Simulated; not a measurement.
Here is a calculation.

Contents of input.yaml:

```yaml
crystal:
  lattice:
    - [0.0, 2.535, 2.535]
    - [2.535, 0.0, 2.535]
    - [2.535, 2.535, 0.0]
  atoms:
    - { symbol: Se, position: [0.75, 0.75, 0.75] }
    - { symbol: Be, position: [0.0, 0.0, 0.0] }
hamiltonian:
  xc: lda
  pseudopotentials: { kind: paw }
kpoints:
  mp_grid: { grid: [9, 9, 9] }
  band_path:
    path:
      - [[0.0, 0.0, 0.0], [0.5, 0.0, 0.5], [0.5, 0.25, 0.75], [0.375, 0.375, 0.75], [0.0, 0.0, 0.0], [0.5, 0.5, 0.5], [0.625, 0.25, 0.625], [0.5, 0.25, 0.75], [0.5, 0.5, 0.5], [0.375, 0.375, 0.75]]
      - [[0.625, 0.25, 0.625], [0.5, 0.0, 0.5]]
    npoints: 14
scf:
  occupations: { method: fermi_dirac, width: 0.05 }
  n_extra_bands: 6
output:
  forces: true
  stress: true
  eigenvalues: true
  fatbands: true
```

Potentials or basis: built-in PAW.

The run is started by

```bash
$ dft run input.yaml --threads 2 --pin off --max-ram 5632MiB --backend cpu --events-out ev --progress --plain --runs-dir out
```

(1) Estimate the pressure.

(2) Estimate the band gap on the k mesh.

Results:

(1) 0.6 GPa.

(2) 2.47 eV, indirect (least direct gap 4.49 eV).

Caveat: the k mesh misses the band edges, so the gap on the mesh is wider than the one along the path; the PAW data sets come from PBE, with cores solved anew for the run's functional, which leaves a small shift of forces and pressure.
